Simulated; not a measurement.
## Structure optimisation: arsenic, grey arsenic (A7)

Level of theory: DFT, PBE, plane waves (420 eV) with PAW, scalar-relativistic.

k-point mesh 10×10×10, Fermi-Dirac smearing 0.1 eV, no spin polarisation. Cell and atoms relax.

Starting structure:

```xyz
2
Lattice="1.8808 1.0859 3.5141 -1.8808 1.0859 3.5141 0.0000 -2.1718 3.5141" Properties=species:S:1:pos:R:3 pbc="T T T"
As    0.0000    0.0000    8.1597
As    0.0000    0.0000    2.3825
```

Problem. The pressure at the start is 3.7 GPa. By how much does the volume change?

Solution. From 21.53 to 22.65 Å³ per atom, 5.2 %. The final cell has a = 3.807 Å, c = 10.824 Å (c/a = 2.843).

Problem. How much energy does the relaxation gain?

Solution. 12.8 meV per atom.

Path of the relaxation (the plane waves are chosen anew near the end, which can shift the energy a little):

| step | E − E(final) (meV/atom) | V (Å³/atom) | P (GPa) | max force (eV/Å) |
| --- | --- | --- | --- | --- |
| 0 | 12.78 | 21.530 | 3.73 | 0.435 |
| 1 | 0.79 | 22.818 | -0.65 | 0.020 |
| 2 | 0.45 | 22.515 | -0.02 | 0.084 |
| 3 | 0.19 | 22.593 | 0.00 | 0.004 |
| 4 | 0.18 | 22.619 | 0.01 | 0.000 |
| 5 | 0.18 | 22.647 | 0.00 | 0.000 |
| 6 | 0.00 | 22.647 | 0.01 | 0.000 |

The PBE relaxation behind this (2 atoms in its input) needed 35 s (wall time) on one thread (processor not recorded). The program was a development build.
